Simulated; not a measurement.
# WN2: vibrational, elastic and dielectric response

Aim: for WN2, relax to small forces and stress, get the zone-centre modes, get the elastic tensor, read the electric field gradients at the nuclei, compute the optical spectrum and estimate band transport.

Computed with an electronic-structure code (DFT PBE, scalar-relativistic, plane waves, PAW, unless a step's input says otherwise).

## Step 1: The system as given

Symmetry: R-3m, No. 166, trigonal system. Conventional cell: a = 3.018 Å, b = 3.018 Å, c = 17.116 Å, α = 90.00°, β = 90.00°, γ = 120.00°. Around W (site symmetry -3m) lie 6 N at 2.03 Å. N (site symmetry 3m) has 3 W at 2.03 Å as nearest neighbours.

Structure file:

```
W N
1.0
     1.50890    0.87117    5.70523
    -1.50890    0.87117    5.70523
     0.00000   -1.74233    5.70523
W N
1 2
Direct
  0.00000 0.00000 0.00000
  0.27259 0.27259 0.27259
  0.72741 0.72741 0.72741
```

It is the result of an earlier relaxation at this level (volume 15.00 Å³/atom; gap on the mesh: 0.32 eV).

## Step 2: Relaxing to 0.001 eV/Å

Response functions are second derivatives at a minimum, so forces and stress are first brought close to zero on the mesh and occupations that the response runs use.

Input file input.yaml:

```yaml
crystal:
  lattice:
    - [1.5089038493, 0.8711660436, 5.705230291]
    - [-1.5089038493, 0.8711660436, 5.705230291]
    - [0.0, -1.7423320872, 5.705230291]
  atoms:
    - { symbol: W, position: [0.0, 0.0, 0.0] }
    - { symbol: "N", position: [0.2725876305, 0.2725876305, 0.2725876305] }
    - { symbol: "N", position: [0.7274123695, 0.7274123695, 0.7274123695] }
basis:
  ecutwfc: 420
kpoints:
  mp_grid: { grid: [12, 12, 12] }
hamiltonian:
  xc: pbe
scf:
  occupations: { method: fixed }
output:
  forces: true
  stress: true
  eigenvalues: true
relax:
  adjacent_minimum: "off"
  f_tol: 0.001
  max_steps: 60
  cell: { stress_tol: 0.01 }
```

Run with:

```sh
$ dft run input.yaml --threads 1 --pin off --max-ram 3072MiB --backend cpu --events-out ev --progress --plain --runs-dir out
```

Log:

```text
Warning: RAYON_NUM_THREADS=1 ignored (pool sized by the plan → 1); use --threads N
basis.fft_grid_basis auto: the FFT boxes are laid along the combinations [[1, 0, -1], [0, 1, -1], [0, 0, 1]] of the cell's own vectors, 3.018, 3.018 and 5.965 Å long. The dense box has 24×24×40 points. Along the cell's own vectors, as sized, it would have 40×40×40, 2.78 times as many. Of the 12 symmetry operations that the crystal satisfies within crystal.symmetry.tolerance (time reversal apart; of a slab, those that keep its plane) the dense box along the cell's own vectors carries 12, and the one as laid loses 8 of those. basis.fft_grid_basis: typed keeps the cell's own vectors: state it where this run's energies or levels are differenced outside the engine with another run's, or held beside a run that keeps those vectors.
Engine: dft, aarch64-unknown-linux-gnu
Pseudopotentials: kind: paw
Pseudopotential: W, paw, valence charge 14, recommended cutoff 420 eV (normal), W.paw
Pseudopotential: N, paw, valence charge 5, recommended cutoff 420 eV (normal), N.paw
Functional definition: PBE
  parameter kappa = 0.804
  parameter beta = 0.06672455060314922
  exchange = pbe_x(kappa = kappa, mu = beta*pi^2/3)
  correlation = pbe_c(beta = beta)
Crystal: 3 atoms, lattice volume = 44.997 Å³
Basis set: ecut = 420 eV, 847 PW (Γ), FFT grids on a1−a3, a2−a3, a3, exchange–correlation on 48×48×80 points (8 copies of the dense FFT grid, shifted against one another)
Bands: 16, of which v1, the nominal top of the filled ones, is band 12 counted from 1 (11 counted from 0)
Symmetry: 12 space group operations
Space group: R-3m (ITA 166), of the structure as read, at distance tolerance 3.6e-5 Å
k-points: 189 of 1728
Non-local potential: W, projectors of the file, l = 0: 3, l = 1: 2, l = 2: 2, l = 3: 1
Non-local potential: N, projectors of the file, l = 0: 2, l = 1: 2, l = 2: 1
PAW form: soft (Blöchl's): semilocal exchange-correlation on the pseudo side does not see the compensation charge
PAW one-centre angular grid: W, 590 points (default); XC on 64 Gauss nodes
PAW one-centre angular grid: N, 110 points (default); XC on 64 Gauss nodes
Initial density: superposition of atomic densities (neutral atoms: chi_scale 0, normalization atom), corrected by the library's trained network
Initial wavefunctions: pseudopotential atomic-orbital guess
Functional: x = pbe(κ = 0.804, μ = 0.2195149727645171), c = pbe(β = 0.06672455060314922)
SCF iter   1: F=—  HF=-11152.446485 eV  |F-HF|=—  |Δ(HF+E_count)|=         —  Δρ=8.11e-3  dr2=3.08e-2  ethr=1.77e-3  ⟨swp⟩=5.0  Hψ=14962  notcnv=0  defer=339
preconditioner: auto → none  [insulator: Δε(μ)=0.389 eV  Ē_g=9.668 eV  n_scr=10 (ndim 8)  ℏωp=22.1 eV  f_vac=0.237  ε∞_Penn≈6.2]
SCF iter   2: F=—  HF=-11152.442661 eV  |F-HF|=—  |Δ(HF+E_count)|=   3.82e-3  Δρ=6.03e-3  dr2=2.11e-2  ethr=1.28e-4  ⟨swp⟩=2.4  Hψ=5884  notcnv=0  defer=375
SCF iter   3: F=—  HF=-11152.440285 eV  |F-HF|=—  |Δ(HF+E_count)|=   2.38e-3  Δρ=3.69e-3  dr2=6.57e-3  ethr=8.78e-5  ⟨swp⟩=2.0  Hψ=4529  notcnv=0  defer=375
SCF iter   4: F=—  HF=-11152.439378 eV  |F-HF|=—  |Δ(HF+E_count)|=   9.07e-4  Δρ=1.51e-3  dr2=8.25e-4  ethr=2.74e-5  ⟨swp⟩=2.1  Hψ=4117  notcnv=0  defer=378
SCF iter   5: F=—  HF=-11152.439328 eV  |F-HF|=—  |Δ(HF+E_count)|=   5.00e-5  Δρ=3.48e-4  dr2=3.56e-5  ethr=3.44e-6  ⟨swp⟩=2.1  Hψ=4051  notcnv=0  defer=378
SCF iter   6: F=—  HF=-11152.439336 eV  |F-HF|=—  |Δ(HF+E_count)|=   7.77e-6  Δρ=5.41e-5  dr2=1.01e-6  ethr=1.48e-7  ⟨swp⟩=2.1  Hψ=4435  notcnv=0  defer=220
SCF iter   7: F=-11152.439336 eV  HF=-11152.439336 eV  |F-HF|=2.13e-9  |Δ(HF+E_count)|=   1.24e-7  Δρ=8.12e-6  dr2=1.44e-8  ethr=4.17e-10  ⟨swp⟩=8.6  Hψ=19241  notcnv=0
SCF 1 converged in 7 iterations: F = -11152.439336 eV  dr2 = 1.44e-8
relax step   1: F+E_penalty+E_count = -11152.43933616 eV  Δ(F+E_penalty+E_count) = +0.000e0 eV  max|allowed force component| = 2.133e-4 eV/Å  Δτ_max = 0.0000 Å  P = +0.016 GPa  Ω = 44.997 Å³  (7 SCF iters, dr2 threshold 1.00e-7 eV, accepted)
Crystal: 3 atoms, lattice volume = 45.041 Å³
Initial density: handed on by an earlier stage of this run
Initial wavefunctions: those handed on with the density
iter 1 solved again at ethr=9.62e-8 eV; its pass at ethr=3.10e-3 eV (dr2=2.31e-5 eV) is discarded
SCF iter   1: F=—  HF=-11152.439238 eV  |F-HF|=—  |Δ(HF+E_count)|=         —  Δρ=1.83e-4  dr2=1.89e-5  ethr=9.62e-8  ⟨swp⟩=2.7  Hψ=16543  notcnv=0  defer=377
preconditioner: auto → none  [insulator: Δε(μ)=0.318 eV  Ē_g=9.654 eV  n_scr=10 (ndim 8)  ℏωp=22.1 eV  f_vac=0.235  ε∞_Penn≈6.3]
SCF iter   2: F=—  HF=-11152.439242 eV  |F-HF|=—  |Δ(HF+E_count)|=   3.65e-6  Δρ=2.42e-4  dr2=3.67e-5  ethr=7.86e-8  ⟨swp⟩=2.0  Hψ=4524  notcnv=0  defer=6
SCF iter   3: F=—  HF=-11152.439237 eV  |F-HF|=—  |Δ(HF+E_count)|=   4.99e-6  Δρ=4.00e-5  dr2=6.12e-7  ethr=7.86e-8  ⟨swp⟩=2.1  Hψ=4343  notcnv=0
SCF iter   4: F=—  HF=-11152.439234 eV  |F-HF|=—  |Δ(HF+E_count)|=   2.87e-6  Δρ=8.00e-6  dr2=1.26e-8  ethr=2.55e-9  ⟨swp⟩=2.2  Hψ=4265  notcnv=0
SCF iter   5: F=-11152.439234 eV  HF=-11152.439234 eV  |F-HF|=8.00e-11  |Δ(HF+E_count)|=   6.82e-9  Δρ=7.84e-7  dr2=1.10e-10  ethr=2.21e-11  ⟨swp⟩=8.0  Hψ=17087  notcnv=0
SCF 2 converged in 5 iterations: F = -11152.439234 eV  dr2 = 1.10e-10
relax step   2: F+E_penalty+E_count = -11152.43923386 eV  Δ(F+E_penalty+E_count) = +1.023e-4 eV  max|allowed force component| = 4.580e-5 eV/Å  Δτ_max = 0.0010 Å  P = +0.010 GPa  Ω = 45.041 Å³  energy of the carried Pulay correction = -1.129e-4 eV  (5 SCF iters, dr2 threshold 5.29e-9 eV, accepted)
Crystal: 3 atoms, lattice volume = 45.172 Å³
iter 1 solved again at ethr=9.01e-7 eV; its pass at ethr=3.10e-3 eV (dr2=2.16e-4 eV) is discarded
SCF iter   1: F=—  HF=-11152.438933 eV  |F-HF|=—  |Δ(HF+E_count)|=         —  Δρ=5.56e-4  dr2=1.78e-4  ethr=9.01e-7  ⟨swp⟩=3.4  Hψ=16996  notcnv=0  defer=378
preconditioner: auto → none  [insulator: Δε(μ)=0.316 eV  Ē_g=9.652 eV  n_scr=10 (ndim 8)  ℏωp=22.1 eV  f_vac=0.237  ε∞_Penn≈6.2]
SCF iter   2: F=—  HF=-11152.438966 eV  |F-HF|=—  |Δ(HF+E_count)|=   3.25e-5  Δρ=7.45e-4  dr2=3.49e-4  ethr=7.40e-7  ⟨swp⟩=2.0  Hψ=4839  notcnv=0  defer=378
SCF iter   3: F=—  HF=-11152.438905 eV  |F-HF|=—  |Δ(HF+E_count)|=   6.03e-5  Δρ=2.08e-4  dr2=1.78e-5  ethr=7.40e-7  ⟨swp⟩=2.4  Hψ=4188  notcnv=0  defer=39
SCF iter   4: F=—  HF=-11152.438908 eV  |F-HF|=—  |Δ(HF+E_count)|=   2.95e-6  Δρ=2.32e-5  dr2=1.40e-7  ethr=7.41e-8  ⟨swp⟩=2.5  Hψ=4740  notcnv=0  defer=13
SCF iter   5: F=—  HF=-11152.438908 eV  |F-HF|=—  |Δ(HF+E_count)|=   1.20e-7  Δρ=5.00e-6  dr2=1.05e-8  ethr=5.84e-10  ⟨swp⟩=2.4  Hψ=5064  notcnv=0
SCF iter   6: F=-11152.438908 eV  HF=-11152.438908 eV  |F-HF|=1.36e-10  |Δ(HF+E_count)|=  2.02e-10  Δρ=8.74e-7  dr2=3.11e-10  ethr=1.20e-11  ⟨swp⟩=9.0  Hψ=18778  notcnv=0
SCF 3 converged in 6 iterations: F = -11152.438908 eV  dr2 = 3.11e-10
relax step   3: F+E_penalty+E_count = -11152.43890829 eV  Δ(F+E_penalty+E_count) = +3.256e-4 eV  max|allowed force component| = 1.672e-4 eV/Å  Δτ_max = 0.0030 Å  P = +0.005 GPa  Ω = 45.172 Å³  energy of the carried Pulay correction = -4.531e-4 eV  (6 SCF iters, dr2 threshold 2.87e-9 eV, accepted)
[... from here on, the SCF cycles and remarks between the steps are left out ...]
relax step   4: F+E_penalty+E_count = -11152.43937401 eV  Δ(F+E_penalty+E_count) = -4.657e-4 eV  max|allowed force component| = 3.352e-4 eV/Å  Δτ_max = 0.0000 Å  P = +0.020 GPa  Ω = 45.172 Å³  stress off target by 2.88e-2 GPa  SCF on the basis re-selected at this cell (its energy is not comparable with the rows above)  (7 SCF iters)
relax step   5: F+E_penalty+E_count = -11152.43903698 eV  Δ(F+E_penalty+E_count) = +3.370e-4 eV  max|allowed force component| = 1.360e-3 eV/Å  Δτ_max = 0.0031 Å  P = -0.006 GPa  Ω = 45.307 Å³  energy of the carried Pulay correction = -3.497e-4 eV  (6 SCF iters, dr2 threshold 2.07e-9 eV, accepted)
relax step   6: F+E_penalty+E_count = -11152.43903038 eV  Δ(F+E_penalty+E_count) = +6.593e-6 eV  max|allowed force component| = 8.582e-3 eV/Å  Δτ_max = 0.0004 Å  P = -0.058 GPa  Ω = 45.309 Å³  energy of the carried Pulay correction = -3.533e-4 eV  (5 SCF iters, dr2 threshold 5.39e-10 eV, rejected (line search))
relax step   7: F+E_penalty+E_count = -11152.43904294 eV  Δ(F+E_penalty+E_count) = -5.960e-6 eV  max|allowed force component| = 2.973e-5 eV/Å  Δτ_max = 0.0001 Å  P = -0.000 GPa  Ω = 45.305 Å³  energy of the carried Pulay correction = -3.441e-4 eV  (7 SCF iters, accepted)
relax step   8: F+E_penalty+E_count = -11152.43939537 eV  Δ(F+E_penalty+E_count) = -3.524e-4 eV  max|allowed force component| = 3.712e-5 eV/Å  Δτ_max = 0.0000 Å  P = +0.012 GPa  Ω = 45.305 Å³  stress off target by 2.23e-2 GPa  SCF on the basis re-selected at this cell (its energy is not comparable with the rows above)  (7 SCF iters)
relax step   9: F+E_penalty+E_count = -11152.43918916 eV  Δ(F+E_penalty+E_count) = +2.062e-4 eV  max|allowed force component| = 2.400e-4 eV/Å  Δτ_max = 0.0019 Å  P = +0.004 GPa  Ω = 45.388 Å³  energy of the carried Pulay correction = -2.139e-4 eV  (5 SCF iters, dr2 threshold 1.24e-9 eV, accepted)
relax step  10: F+E_penalty+E_count = -11152.43908713 eV  Δ(F+E_penalty+E_count) = +1.020e-4 eV  max|allowed force component| = 6.316e-5 eV/Å  Δτ_max = 0.0009 Å  P = +0.000 GPa  Ω = 45.428 Å³  energy of the carried Pulay correction = -3.169e-4 eV  (7 SCF iters, accepted)
relax step  11: F+E_penalty+E_count = -11152.43942498 eV  Δ(F+E_penalty+E_count) = -3.379e-4 eV  max|allowed force component| = 2.965e-5 eV/Å  Δτ_max = 0.0000 Å  P = +0.006 GPa  Ω = 45.428 Å³  stress off target by 1.50e-2 GPa  SCF on the basis re-selected at this cell (its energy is not comparable with the rows above)  (7 SCF iters)
relax step  12: F+E_penalty+E_count = -11152.43922257 eV  Δ(F+E_penalty+E_count) = +2.024e-4 eV  max|allowed force component| = 9.644e-5 eV/Å  Δτ_max = 0.0018 Å  P = +0.002 GPa  Ω = 45.508 Å³  energy of the carried Pulay correction = -2.066e-4 eV  (5 SCF iters, dr2 threshold 5.61e-10 eV, accepted)
relax step  13: F+E_penalty+E_count = -11152.43942720 eV  Δ(F+E_penalty+E_count) = -2.046e-4 eV  max|allowed force component| = 1.004e-5 eV/Å  Δτ_max = 0.0000 Å  P = +0.004 GPa  Ω = 45.508 Å³  stress off target by 1.04e-2 GPa  SCF on the basis re-selected at this cell (its energy is not comparable with the rows above)  (7 SCF iters)
relax step  14: F+E_penalty+E_count = -11152.43926353 eV  Δ(F+E_penalty+E_count) = +1.637e-4 eV  max|allowed force component| = 8.587e-5 eV/Å  Δτ_max = 0.0014 Å  P = +0.001 GPa  Ω = 45.572 Å³  energy of the carried Pulay correction = -1.659e-4 eV  (5 SCF iters, dr2 threshold 2.69e-10 eV, accepted)
iter 1 solved again at ethr=3.32e-7 eV; its pass at ethr=3.10e-3 eV (dr2=7.96e-5 eV) is discarded
SCF iter   1: F=—  HF=-11152.439437 eV  |F-HF|=—  |Δ(HF+E_count)|=         —  Δρ=9.10e-6  dr2=5.15e-9  ethr=3.32e-7  ⟨swp⟩=4.3  Hψ=24198  notcnv=0  defer=378
eigensolver tolerance schedule: the retry pair's looser diagonalisation over-reported the residual by 15441.96 of it (diagonalisation noise at an unbounded share of the residual, at the tolerance the schedule requests for it); recorded, not acted on — ethr = c·dr2/N_el stays at c = 1.0e-1
preconditioner: auto → none  [insulator: Δε(μ)=0.330 eV  Ē_g=9.653 eV  n_scr=10 (ndim 8)  ℏωp=22.0 eV  f_vac=0.244  ε∞_Penn≈6.2]
SCF iter   2: F=—  HF=-11152.439437 eV  |F-HF|=—  |Δ(HF+E_count)|=   6.53e-8  Δρ=4.89e-6  dr2=3.59e-9  ethr=2.15e-11  ⟨swp⟩=4.7  Hψ=8895  notcnv=0  defer=357
SCF iter   3: F=—  HF=-11152.439437 eV  |F-HF|=—  |Δ(HF+E_count)|=   3.52e-9  Δρ=3.23e-6  dr2=4.22e-9  ethr=1.49e-11  ⟨swp⟩=2.0  Hψ=4191  notcnv=0  defer=357
SCF iter   4: F=—  HF=-11152.439437 eV  |F-HF|=—  |Δ(HF+E_count)|=  5.62e-10  Δρ=1.24e-6  dr2=6.42e-10  ethr=1.49e-11  ⟨swp⟩=2.0  Hψ=4489  notcnv=0  defer=357
SCF iter   5: F=—  HF=-11152.439437 eV  |F-HF|=—  |Δ(HF+E_count)|=  1.09e-10  Δρ=4.56e-7  dr2=6.72e-11  ethr=2.67e-12  ⟨swp⟩=2.5  Hψ=4263  notcnv=0  defer=357
SCF iter   6: F=—  HF=-11152.439437 eV  |F-HF|=—  |Δ(HF+E_count)|=  3.64e-12  Δρ=7.36e-8  dr2=1.96e-12  ethr=1.00e-12  ⟨swp⟩=2.5  Hψ=4205  notcnv=0  defer=357
SCF iter   7: F=-11152.439437 eV  HF=-11152.439437 eV  |F-HF|=9.09e-12  |Δ(HF+E_count)|=  3.64e-12  Δρ=3.10e-8  dr2=3.33e-13  ethr=1.00e-12  ⟨swp⟩=11.7  Hψ=17249  notcnv=0
SCF 15 converged in 7 iterations: F = -11152.439437 eV  dr2 = 3.33e-13
relax step  15: F+E_penalty+E_count = -11152.43943678 eV  Δ(F+E_penalty+E_count) = -1.733e-4 eV  max|allowed force component| = 3.806e-5 eV/Å  Δτ_max = 0.0000 Å  P = +0.002 GPa  Ω = 45.572 Å³  stress off target by 6.73e-3 GPa  SCF on the basis re-selected at this cell (its energy is not comparable with the rows above)  (7 SCF iters)
basis re-selected at this cell: Δ(F+E_penalty+E_count) = -1.733e-4 eV, ΔP = +0.001 GPa vs the last step (what re-selecting the basis moved, of the pressure what is left beyond the Pulay correction that the steps carried, after the strain that the cell walked since its last selection, with what the two solves' SCF thresholds leave and, on support functions, any second-order correction that the steps lacked; it is no measure of the basis error at this ecutwfc). This SCF's stress stands 6.73e-3 GPa from its target on what of the cell is left free (relax.cell.stress_tol is 1.00e-2 GPa) and its largest allowed force component is 3.81e-5 eV/Å (relax.f_tol is 1.00e-3 eV/Å): within both
SCF converged after 7 iterations
Free energy (F): -11152.439437 eV
Harris-Foulkes:  -11152.439437 eV  (|F-HF|=9.09e-12)
Internal energy: -11152.439437 eV  (E = F + TS)
E sigma→0 (E₀):  -11152.439437 eV
Fermi energy:    7.817037 eV
--- Per-component energies (eV) ---
  E_band       = -294.991156
  E_kinetic    = 706.088659
  E_local      = -2581.021078  (includes V_loc(G=0)·N_el)
  E_nonlocal   = 89.610763
  E_hartree    = 1020.097510
  E_xc         = -385.270203
  E_vxc        = -388.868118  (∫ρ·V_xc dr)
  E_paw        = -8815.220224  (= ΣΔE_a)
  E_vpaw       = -160.996506  (= ΣTr[D̂ρ^β])
  E_aug_tail   = 0.000115  (compensation charges beyond the density's cutoff)
  E_ewald      = -1186.724980
  E_smearing   = -0.000000  (= −TS)
  E_closure    = -0.000000  (closes the sum)
  Σ components = -11152.439437   (vs F -11152.439437, Δ=0.00e0)
--- Forces (eV/Å), atoms counted from 1 ---
  atom   1  W      0.00000000     0.00000000    -0.00000000
  atom   2  N      0.00000000    -0.00000000    -0.00003806
  atom   3  N      0.00000000     0.00000000     0.00003806
  max |Σ_I F_I| component: 1.85e-17 eV/Å
--- Stress (GPa, compression-positive) ---
       -0.000702       0.000000      -0.000000
        0.000000      -0.000702       0.000000
       -0.000000       0.000000       0.006725
  P = ⅓ Tr σ = 0.0018 GPa (0.018 kbar)
--- Band table (eV; the first three rows and the last of 189) ---
  k-point 0: bands = ["-67.2462", "-31.4287", "-31.2407", "-31.2407", "-8.3391", "-4.8489", "2.0800", "2.0800", "2.1609", "7.0105", "7.7150", "7.7150", "8.1467", "8.1467", "11.2289", "14.6204"]
  k-point 1: bands = ["-67.2437", "-31.4213", "-31.2851", "-31.2504", "-8.1755", "-4.9800", "2.0972", "2.2059", "2.3080", "6.6853", "7.0179", "7.2525", "8.7239", "8.8957", "11.2715", "14.8613"]
  k-point 2: bands = ["-67.2368", "-31.4077", "-31.3980", "-31.2766", "-7.7243", "-5.3056", "2.1435", "2.5397", "2.7488", "5.3967", "6.3200", "7.5905", "9.0873", "9.7273", "11.3607", "14.5847"]
  k-point 188: bands = ["-67.2462", "-31.4288", "-31.2407", "-31.2407", "-8.3227", "-4.8986", "2.0813", "2.0813", "2.4038", "6.4581", "7.7083", "7.7083", "8.1483", "8.1483", "11.4544", "15.9198"]
--- Relaxed structure (10 steps of the walk, 9 accepted, 5 SCFs on fresh bases) ---
  F+E_penalty+E_count = -11152.43943678 eV   max|allowed force component| = 3.806e-5 eV/Å   (the final SCF, on the basis selected at the relaxed cell)
  cell:  # Å, volume = 45.5719 Å³
    - [1.508869213898815, 0.8711460468164195, 5.778348264329955]
    - [-1.508869213898815, 0.8711460468164195, 5.778348264329955]
    - [8.985018688487919e-34, -1.7422920936328383, 5.778348264329955]
  atoms:
    - { symbol: W, position: [-1.2669102059979277e-20, -1.2669102059979679e-20, -1.2669102059980292e-20] }
    - { symbol: N, position: [0.2733507002406325, 0.2733507002406325, 0.2733507002406325] }
    - { symbol: N, position: [0.7266492997593678, 0.7266492997593678, 0.7266492997593677] }
```

Run time: 2.4 min. Hardware: 1 thread of Arm Neoverse V1, shared host; peak memory 0.41 GiB.

Relaxation path:

```csv
step,energy from step 1 (eV/cell),largest force component (eV/Å),pressure (GPa),volume (Å³)
1,0.0000,0.0002,0.02,45.00
2,0.0001,0.0000,0.01,45.04
3,0.0004,0.0002,0.00,45.17
4,0.0000,0.0003,0.02,45.17
5,0.0003,0.0014,-0.01,45.31
6,0.0003,0.0086,-0.06,45.31
7,0.0003,0.0000,0.00,45.31
8,-0.0001,0.0000,0.01,45.31
9,0.0001,0.0002,0.00,45.39
10,0.0002,0.0001,0.00,45.43
11,-0.0001,0.0000,0.01,45.43
12,0.0001,0.0001,0.00,45.51
13,-0.0001,0.0000,0.00,45.51
14,0.0001,0.0001,0.00,45.57
15,-0.0001,0.0000,0.00,45.57
```

Step 1 is the start. Steps 4, 8, 11, 13, 15 each repeat the geometry before them on a plane-wave basis chosen anew, so the energy can jump there without any move. Step 6 was tried and not accepted.

Lengths and angles in the start's conventional setting:

|  | before | after | change |
| --- | --- | --- | --- |
| a (Å) | 3.018 | 3.018 | 0.0 % |
| b (Å) | 3.018 | 3.018 | 0.0 % |
| c (Å) | 17.116 | 17.335 | +1.3 % |
| volume (Å³/atom) | 15.00 | 15.19 | +1.3 % |
| shortest distance (Å) | 2.029 | 2.029 | 0.0 % |
| space group (0.01 Å) | R-3m | R-3m | same |

The run keeps the 12 symmetry operations of the start, so it could not have lowered the symmetry.

(Part 1 of 4 ends here.)
